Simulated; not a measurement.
The system is GdIn3.

```
Gd In
1.0
     4.63934    0.00000    0.00000
     0.00000    4.63934    0.00000
     0.00000    0.00000    4.63934
Gd In
1 3
Cartesian
  0.0000 0.0000 0.0000
  2.3197 2.3197 0.0000
  0.0000 2.3197 2.3197
  2.3197 0.0000 2.3197
```

The cell comes from a database or a generator and needn't be the stable form of this composition.

Alike in all runs: program unnamed; functional PBE; potentials or basis built-in PAW; cutoff 420 eV (not typed: the program's choice for these potentials); k mesh 6 × 6 × 6; occupations fermi-dirac, width 0.05 eV.

The same cell was started in several ways:

```csv
start,free energy over the lowest (meV/atom),net moment (μB),site or absolute moments (μB),gap
no spin polarisation,1825.2,-,-,none (metal or under the smearing width)
"collinear spin, random start of up to 6.95 μB",0.0,-7.02,Gd -7.00; In +0.02,none (metal or under the smearing width)
"collinear spin, ferromagnetic start of up to 7 μB",0.0,7.02,Gd +7.00; In -0.02,none (metal or under the smearing width)
```

Allowing spin polarisation gains 1825 meV/atom. A still lower state may exist.

Caveats: without U or exact exchange the f levels are misplaced, which can close gaps and shift moments and volumes; spin-orbit coupling is left out, which moves the levels of the heavy elements (some runs).

Run times: 3 timed runs behind this (PBE single point; inputs of 4 atoms) needed 3.5 to 10 s of wall time each, on 2 threads of Arm Neoverse V1. Launch command: `dft run input.yaml --threads 2 --pin off --max-ram 5632MiB --backend cpu --events-out ev --progress --plain --runs-dir out`. The hosts were shared, so the times are rough. The program was a development build.
